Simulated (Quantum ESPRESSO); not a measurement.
The system is BeSe.

```
Se Be
1.0
     0.00000    2.53500    2.53500
     2.53500    0.00000    2.53500
     2.53500    2.53500    0.00000
Se Be
1 1
Cartesian
  3.8025 3.8025 3.8025
  0.0000 0.0000 0.0000
```

Base run:

| Property | Result |
| --- | --- |
| Program | Quantum ESPRESSO 7.5 |
| Functional | PBEsol |
| Potentials or basis | GBRV 1.5 PBEsol |
| Cutoff | 612 eV |
| Density cutoff | 4898 eV |
| k mesh | 9 × 9 × 9 |
| Occupations | fermi-dirac, width 0.05 eV |
| Spin | no spin polarisation |

Its results: band gap on the k mesh 2.46 eV, indirect (least direct gap 4.55 eV); pressure 3.1 GPa.

The run is repeated on the same cell with these changes: functional from PBEsol to PBE; potentials or basis from GBRV 1.5 PBEsol to SSSP 1.3 efficiency PBE; cutoff from 612 eV to 748 eV; density cutoff from 4898 eV to 5987 eV. What comes out?

Band gap on the k mesh 2.61 eV, indirect (least direct gap 4.70 eV); pressure 5.6 GPa.

Caveats: some levels on the path didn't converge; the mesh misses the band edges, which the band path finds closer together.

Wall times with 2 atoms in the input: PBEsol band structure, 8.3 s; PBE band structure, 11 s. They ran on 2 MPI ranks of AMD EPYC 9R45 (Zen 5). Each time covers all that its run computed. The hosts were shared with other jobs, which can slow a run.
